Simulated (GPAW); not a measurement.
# LuAs (Fm-3m) in GPAW: reference runs

How does LuAs come out in PBE? The cell is run as given and disturbed.

Everything below comes from runs of GPAW 26.7.0. Logs are shortened: lines on timing, memory, paths and dates and some standing lists are left out, and cuts for length are marked. The log counts tension as positive stress, the text compression.

### Step 1. The structure

It takes space group Fm-3m (No. 225, cubic). The conventional cell has a = 5.676 Å, b = 5.676 Å, c = 5.676 Å, α = 90.00°, β = 90.00°, γ = 90.00°. Lu (site symmetry m-3m) has 6 As at 2.84 Å as nearest neighbours. Around As (site symmetry m-3m) lie 6 Lu at 2.84 Å.

The cell is a database's computed one.

### Step 2. Single point, PBE

The input, run.py:

```python
from ase import Atoms
from ase.dft.bandgap import bandgap
from ase.io import write
from ase.units import GPa
from gpaw import GPAW, PW

atoms = Atoms(['Lu', 'As'],
              cell=[[0.0, 2.838190747, 2.838190747],
                    [2.838190747, 0.0, 2.838190747],
                    [2.838190747, 2.838190747, 0.0]],
              scaled_positions=[[0.5, 0.5, 0.5],
                                [0.0, 0.0, 0.0]],
              pbc=True)

calc = GPAW(mode=PW(800),
            xc='PBE',
            kpts={'size': (8, 8, 8), 'gamma': True},
            occupations={'name': 'fermi-dirac', 'width': 0.05},
            nbands=29,
            convergence={'density': 1e-05, 'energy': 1e-05},
            maxiter=150,
            txt='gpaw.txt')
atoms.calc = calc
energy = atoms.get_potential_energy()
forces = atoms.get_forces()
stress = atoms.get_stress()
calc.write('gs.gpw')
write('result.traj', atoms)
print(f'Energy: {energy:.6f} eV')
print('Forces (eV/A):')
print(forces.round(4))
print('Stress (GPa):', (stress / GPa).round(3))
print('Fermi level:', round(calc.get_fermi_level(), 4), 'eV')
print(f'Gap: {bandgap(calc)[0]:.4f} eV, direct: {bandgap(calc, direct=True)[0]:.4f} eV')
```

Potentials or basis: GPAW PAW data sets (gpaw-data 1.2.1), pw.

Command:

```console
$ OMP_NUM_THREADS=1 python run.py
```

gpaw.txt:

```text
__  _  _
 | _ |_)|_||  |
 |__||  | ||/\| - 26.7.0

Input parameters:
  mode=PW(ecut=800.0),
  convergence={'density': 1e-05, 'energy': 1e-05},
  kpts=MonkhorstPack(size=(8, 8, 8), gamma=True),
  maxiter=150,
  nbands=29,
  occupations=Occupations(name='fermi-dirac', width=0.05),
  xc=XC(name='PBE')

Diagonalizing LCAO Hamiltonian
Converting LCAO to pw mode

                Lu

       As

Atoms  # Å, Bohr magnetons
|   | symbol |        x |        y |        z |    initial magnetic moments |
|---|--------|----------|----------|----------|-----------------------------|
| 0 |     Lu | 2.838191 | 2.838191 | 2.838191 | ( 0.0000,  0.0000,  0.0000) |
| 1 |     As | 0.000000 | 0.000000 | 0.000000 | ( 0.0000,  0.0000,  0.0000) |

Unit cell  # Å
| periodic |        x |        y |        z |  lengths |    angles |
|----------|----------|----------|----------|----------|-----------|
|      yes | 0.000000 | 2.838191 | 2.838191 | 4.013808 | 60.000000 |
|      yes | 2.838191 | 0.000000 | 2.838191 | 4.013808 | 60.000000 |
|      yes | 2.838191 | 2.838191 | 0.000000 | 4.013808 | 60.000000 |

Number of symmetries: 48
Symmetry operations  # r_c * U_cc + t_c -> r_c
|    | kind |            matrix            |
|----|------|------------------------------|
|  0 |  σ   |  1, 0, 0,  1, 0,-1,  1,-1, 0 |
|  1 |  C2  |  1, 0, 0,  1,-1, 0,  1, 0,-1 |
|  2 |  E   |  1, 0, 0,  0, 1, 0,  0, 0, 1 |
|  3 |  σ   |  1, 0, 0,  0, 0, 1,  0, 1, 0 |
|  4 |  C4  |  1, 0,-1,  1, 0, 0,  1,-1, 0 |
|  5 |  S6  |  1, 0,-1,  1,-1, 0,  1, 0, 0 |
|  6 |  σ   |  1, 0,-1,  0, 1,-1,  0, 0,-1 |
|  7 |  C3  |  1, 0,-1,  0, 0,-1,  0, 1,-1 |
|  8 |  S6  |  1,-1, 0,  1, 0, 0,  1, 0,-1 |
|  9 |  C4  |  1,-1, 0,  1, 0,-1,  1, 0, 0 |
| 10 |  C3  |  1,-1, 0,  0,-1, 1,  0,-1, 0 |
| 11 |  σ   |  1,-1, 0,  0,-1, 0,  0,-1, 1 |
| 12 |  σ   |  0, 1, 0,  1, 0, 0,  0, 0, 1 |
| 13 |  C4  |  0, 1, 0,  0, 1,-1, -1, 1, 0 |
| 14 |  C3  |  0, 1, 0,  0, 0, 1,  1, 0, 0 |
| 15 |  S6  |  0, 1, 0, -1, 1, 0,  0, 1,-1 |
| 16 |  C2  |  0, 1,-1,  1, 0,-1,  0, 0,-1 |
| 17 |  σ   |  0, 1,-1,  0, 1, 0, -1, 1, 0 |
| 18 |  S4  |  0, 1,-1,  0, 0,-1,  1, 0,-1 |
| 19 |  C4  |  0, 1,-1, -1, 1, 0,  0, 1, 0 |
| 20 |  C3  |  0, 0, 1,  1, 0, 0,  0, 1, 0 |
| 21 |  σ   |  0, 0, 1,  0, 1, 0,  1, 0, 0 |
| 22 |  S6  |  0, 0, 1,  0,-1, 1, -1, 0, 1 |
| 23 |  C4  |  0, 0, 1, -1, 0, 1,  0,-1, 1 |
| 24 |  S4  |  0, 0,-1,  1, 0,-1,  0, 1,-1 |
| 25 |  C3  |  0, 0,-1,  0, 1,-1,  1, 0,-1 |
| 26 |  C2  |  0, 0,-1,  0,-1, 0, -1, 0, 0 |
| 27 |  S6  |  0, 0,-1, -1, 0, 0,  0,-1, 0 |
| 28 |  S4  |  0,-1, 1,  1,-1, 0,  0,-1, 0 |
| 29 |  C4  |  0,-1, 1,  0, 0, 1, -1, 0, 1 |
| 30 |  C2  |  0,-1, 1,  0,-1, 0,  1,-1, 0 |
| 31 |  σ   |  0,-1, 1, -1, 0, 1,  0, 0, 1 |
| 32 |  C3  |  0,-1, 0,  1,-1, 0,  0,-1, 1 |
| 33 |  S6  |  0,-1, 0,  0, 0,-1, -1, 0, 0 |
| 34 |  S4  |  0,-1, 0,  0,-1, 1,  1,-1, 0 |
| 35 |  C2  |  0,-1, 0, -1, 0, 0,  0, 0,-1 |
| 36 |  C2  | -1, 1, 0,  0, 1, 0,  0, 1,-1 |
| 37 |  S6  | -1, 1, 0,  0, 1,-1,  0, 1, 0 |
| 38 |  S4  | -1, 1, 0, -1, 0, 1, -1, 0, 0 |
| 39 |  C3  | -1, 1, 0, -1, 0, 0, -1, 0, 1 |
| 40 |  S6  | -1, 0, 1,  0, 0, 1,  0,-1, 1 |
| 41 |  C2  | -1, 0, 1,  0,-1, 1,  0, 0, 1 |
| 42 |  C3  | -1, 0, 1, -1, 1, 0, -1, 0, 0 |
| 43 |  S4  | -1, 0, 1, -1, 0, 0, -1, 1, 0 |
| 44 |  C2  | -1, 0, 0,  0, 0,-1,  0,-1, 0 |
| 45 |  i   | -1, 0, 0,  0,-1, 0,  0, 0,-1 |
| 46 |  σ   | -1, 0, 0, -1, 1, 0, -1, 0, 1 |
| 47 |  C2  | -1, 0, 0, -1, 0, 1, -1, 1, 0 |

BZ-sampling:
  Number of BZ points: 512
  Number of IBZ points: 29

  Monkhorst-Pack size: [8, 8, 8]
  Monkhorst-Pack shift: [0.0625, 0.0625, 0.0625]

K-points  # in reciprocal-cell coordinates
|     |                                coordinates |     weight |
|-----|--------------------------------------------|------------|
|   0 | (  0.00000000,   0.00000000,   0.00000000) | 0.00195312 |
|   1 | (  0.12500000,   0.12500000,   0.00000000) | 0.01171875 |
|   2 | (  0.12500000,   0.12500000,   0.12500000) | 0.01562500 |
|   3 | (  0.25000000,   0.12500000,   0.12500000) | 0.02343750 |
|   4 | (  0.25000000,   0.25000000,   0.00000000) | 0.01171875 |
|   5 | (  0.25000000,   0.25000000,   0.12500000) | 0.04687500 |
|   6 | (  0.25000000,   0.25000000,   0.25000000) | 0.01562500 |
|   7 | (  0.37500000,   0.25000000,  -0.37500000) | 0.04687500 |
|   8 | (  0.37500000,   0.25000000,   0.12500000) | 0.04687500 |
|   9 | (  0.37500000,   0.25000000,   0.25000000) | 0.04687500 |
| ... |                                            |            |
|  28 | (  0.50000000,   0.50000000,   0.50000000) | 0.00781250 |

Plane wave coefficients: 2397
Cutoff: 800.0 eV

Spin-components: 1 (collinear spins)
Bands:           29
Projectors:      13
Spin-degeneracy: 2
Datatype:        complex128

Density:
  Valence electrons: 30.0
  Components: 1
  Grid points: [27 27 27]
  Charge: 0.0  # |e|

Potential:
  Grid points: [27 27 27]

species:
  Lu:
    name:    Lutetium
    Z:       71.0
    valence: 25
    core:    46
    charge:  0.0  # [|e|]
    compensation charges:
      type: gauss
      rc: 0.35  # [Å]
      lmax: 2
    cutoffs:
      filter: 1.17  # [Å]
      core: 1.59  # [Å]
    projectors
    | kind |    occ | energy [eV] | rcut [Å] |
    |------|--------|-------------|----------|
    |   5s |  2.000 |     -61.058 |    1.164 |
    |   6s |  2.000 |      -4.659 |    1.164 |
    |   5p |  6.000 |     -31.661 |    1.164 |
    |   6p |  0.000 |      -1.345 |    1.164 |
    |   5d |  1.000 |      -1.749 |    1.164 |
    |   4f | 14.000 |      -9.614 |    1.164 |
    |    d |        |      25.463 |    1.164 |
    |    f |        |      17.597 |    1.164 |

    Using partial waves for Lu as LCAO basis

  As:
    name:    Arsenic
    Z:       33.0
    valence: 5
    core:    28
    charge:  0.0  # [|e|]
    compensation charges:
      type: gauss
      rc: 0.33  # [Å]
      lmax: 2
    cutoffs:
      filter: 1.87  # [Å]
      core: 2.96  # [Å]
    projectors
    | kind |    occ | energy [eV] | rcut [Å] |
    |------|--------|-------------|----------|
    |   4s |  2.000 |     -14.487 |    1.058 |
    |   4p |  3.000 |      -5.196 |    1.058 |
    |    s |        |      12.725 |    1.058 |
    |    p |        |      22.016 |    1.058 |
    |    d |        |       0.000 |    1.058 |

    Using partial waves for As as LCAO basis

Reference energy: -457790.208748  # eV

eigensolver:
  PPCG
  Converge bands: occupied
  niter=2

density mixing:
  MSR1-Mixer
  Pratt-step length: 0.05
  Maximum mixing coefficient: 0.75
  Old densities: 10
  SVD Regularization: 0.005
  Good broyden scale: 1.0
  Trust region scale: 1.0
  Backstep threshold: 4.0
  History deletion threshold: 6.0
  Fourier metric: weight=20.0, sigma=0.015

occupation numbers:
  Fermi-Dirac:
    width: 0.0500  # eV

poisson solver:
  ecut: 6400.0  # eV

xc functional:
[... 9 lines left out ...]
|iter     | |      energy | eigst |  dens |
|---------|-|-------------|-------|-------|
|iter:   1| |  -11.972934 | -0.96 |       |
|iter:   2| |  -11.869120 | -3.16 | -1.33 |
|iter:   3| |  -11.572580 | -1.95 | -1.37 |
|iter:   4| |  -11.578868 | -3.82 | -1.90 |
|iter:   5| |  -11.581321 | -3.71 | -2.25 |
|iter:   6| |  -11.581289 | -5.18 | -3.24 |
|iter:   7| |  -11.581283c| -6.69 | -3.65 |
|iter:   8| |  -11.581283c| -7.54c| -4.31 |
|iter:   9| |  -11.581283c| -8.01c| -4.87 |
|iter:  10| |  -11.581283c| -8.81c| -5.65c|

Converged in 10 steps
Energy contributions relative to reference atoms: (reference = -457790.208748)

Energy contributions:
  Kinetic:          15.764660
  Coulomb:         -14.486958
  Zero:             -0.152822
  External:          0.000000
  Xc:              -12.704967
  Entropy:          -0.002392
  Spinorbit:         0.000000
  ----------------------------
  Free energy:     -11.582479
  Extrapolated:    -11.581283

dipole moment: (-18.769650, -18.769650, -18.769650)  # |e|*Ang

Fermi level: 8.182
Eigenvalues  # (at kpt = [0.000, 0.000, 0.000])
| band index |      eig [eV] | occ [0-2] |
|------------|---------------|-----------|
|          0 |       -47.876 |     2.000 |
|        ... |               |           |
|          4 |        -3.317 |     2.000 |
|          5 |         3.436 |     2.000 |
|          6 |         3.436 |     2.000 |
|          7 |         3.436 |     2.000 |
|          8 |         3.470 |     2.000 |
|          9 |         3.517 |     2.000 |
|         10 |         3.517 |     2.000 |
|         11 |         3.517 |     2.000 |
|         12 |         8.894 |     0.000 |
|         13 |         8.894 |     0.000 |
|         14 |         8.894 |     0.000 |
|         15 |         9.799 |     0.000 |
|         16 |         9.799 |     0.000 |
|         17 |         9.799 |     0.000 |
|         18 |        10.699 |     0.000 |
|         19 |        10.699 |     0.000 |
|        ... |               |           |
|         28 |        27.325 |     0.000 |

No gap
No difference between direct/indirect transitions

Forces  # eV/Ang
|        x |        y |        z |
|----------|----------|----------|
| -0.00000 | -0.00000 | -0.00000 |  # Lu   0
| -0.00000 |  0.00000 |  0.00000 |  # As   1

Stress tensor  # eV/Ang^3
|         x |         y |         z |
|-----------|-----------|-----------|
| -0.006322 |  0.000000 |  0.000000 |
|  0.000000 | -0.006322 |  0.000000 |
|  0.000000 |  0.000000 | -0.006322 |

# Writing to gs.gpw (mode='')
```

It took 72 s on 1 thread of Arm Neoverse N1, shared host; peak memory 0.22 GiB.

Results:

```
Free energy            : -11.5825 eV
Pressure               : 1.0 GPa
Band gap on the k mesh : none (metal or under the smearing width)
```

Levels at points of the mesh, in eV from the Fermi level:
```
           k point  band 13  band 14  band 15  band 16  band 17  band 18
(0.00, 0.00, 0.00)     0.71     0.71     0.71     1.62     1.62     1.62
(0.50, 0.50, 0.00)    -3.23    -0.79    -0.79    -0.43     2.93     3.70
(0.50, 0.50, 0.50)    -4.65    -2.02    -2.02     3.83     4.31     4.31
```

Caveat: one-centre terms of the f shell are cut off. The run has no spin-orbit coupling, so splittings on Lu are missing.

### Step 3. Single point, PBE (atoms moved at random, drawn with an rms of 0.05 Å)

Edit run.py of step 2 so:

```diff
@@ -10,4 +10,4 @@
                     [2.838190747, 2.838190747, 0.0]],
-              scaled_positions=[[0.5, 0.5, 0.5],
-                                [0.0, 0.0, 0.0]],
+              scaled_positions=[[0.497456, 0.498814, 0.501137],
+                                [0.008013, -0.021685, -0.005961]],
               pbc=True)
```

Potentials or basis: GPAW PAW data sets (gpaw-data 1.2.1), pw.

Command:

```console
$ OMP_NUM_THREADS=1 python run.py
```

gpaw.txt:

```text
__  _  _
 | _ |_)|_||  |
 |__||  | ||/\| - 26.7.0

Input parameters:
  mode=PW(ecut=800.0),
  convergence={'density': 1e-05, 'energy': 1e-05},
  kpts=MonkhorstPack(size=(8, 8, 8), gamma=True),
  maxiter=150,
  nbands=29,
  occupations=Occupations(name='fermi-dirac', width=0.05),
  xc=XC(name='PBE')

Diagonalizing LCAO Hamiltonian
Converting LCAO to pw mode

                Lu

       As

Atoms  # Å, Bohr magnetons
|   | symbol |         x |        y |         z |    initial magnetic moments |
|---|--------|-----------|----------|-----------|-----------------------------|
| 0 |     Lu |  2.838052 | 2.834197 |  2.827604 | ( 0.0000,  0.0000,  0.0000) |
| 1 |     As | -0.078465 | 0.005824 | -0.038804 | ( 0.0000,  0.0000,  0.0000) |

Unit cell  # Å
| periodic |        x |        y |        z |  lengths |    angles |
|----------|----------|----------|----------|----------|-----------|
|      yes | 0.000000 | 2.838191 | 2.838191 | 4.013808 | 60.000000 |
|      yes | 2.838191 | 0.000000 | 2.838191 | 4.013808 | 60.000000 |
|      yes | 2.838191 | 2.838191 | 0.000000 | 4.013808 | 60.000000 |
[... 151 lines left out ...]

Energy contributions:
  Kinetic:          15.983890
  Coulomb:         -14.655958
  Zero:             -0.152952
  External:          0.000000
  Xc:              -12.735156
  Entropy:          -0.002674
  Spinorbit:         0.000000
  ----------------------------
  Free energy:     -11.562850
  Extrapolated:    -11.561513

dipole moment: (17.672799, 0.072386, -0.565755)  # |e|*Ang

Fermi level: 8.171
Eigenvalues  # (at kpt = [0.000, 0.000, 0.000])
| band index |      eig [eV] | occ [0-2] |
|------------|---------------|-----------|
|          0 |       -47.874 |     2.000 |
|        ... |               |           |
|          4 |        -3.317 |     2.000 |
|          5 |         3.437 |     2.000 |
|          6 |         3.437 |     2.000 |
|          7 |         3.437 |     2.000 |
|          8 |         3.471 |     2.000 |
|          9 |         3.518 |     2.000 |
[... 8 lines left out ...]
|         18 |        10.712 |     0.000 |
|         19 |        10.793 |     0.000 |
|        ... |               |           |
|         28 |        27.321 |     0.000 |

No gap
No difference between direct/indirect transitions

Forces  # eV/Ang
|        x |        y |        z |
|----------|----------|----------|
| -0.43836 |  0.05361 | -0.15445 |  # Lu   0
|  0.43835 | -0.05361 |  0.15445 |  # As   1

Stress tensor  # eV/Ang^3
|         x |         y |         z |
|-----------|-----------|-----------|
| -0.010607 | -0.000194 |  0.000560 |
| -0.000194 | -0.006212 | -0.000069 |
|  0.000560 | -0.000069 | -0.006717 |

# Writing to gs.gpw (mode='')
```

Run time: 9.6 min. Hardware: 1 thread of Arm Neoverse N1, shared host; peak memory 0.62 GiB.

What came out:

* Free energy: -11.5628 eV
* Pressure: 1.3 GPa
* Largest force: 0.468 eV/Å
* Band gap on the k mesh: none (metal or under the smearing width)

Forces on the atoms (eV/Å):
```
Lu  -0.438  0.054 -0.154
As   0.438 -0.054  0.154
```

Stress tensor (GPa, compression positive):
```
 1.70  0.03 -0.09
 0.03  1.00  0.01
-0.09  0.01  1.08
```

Caveat: one-centre terms of the f shell are cut off. Spin-orbit coupling is left out, which matters for the levels of Lu.
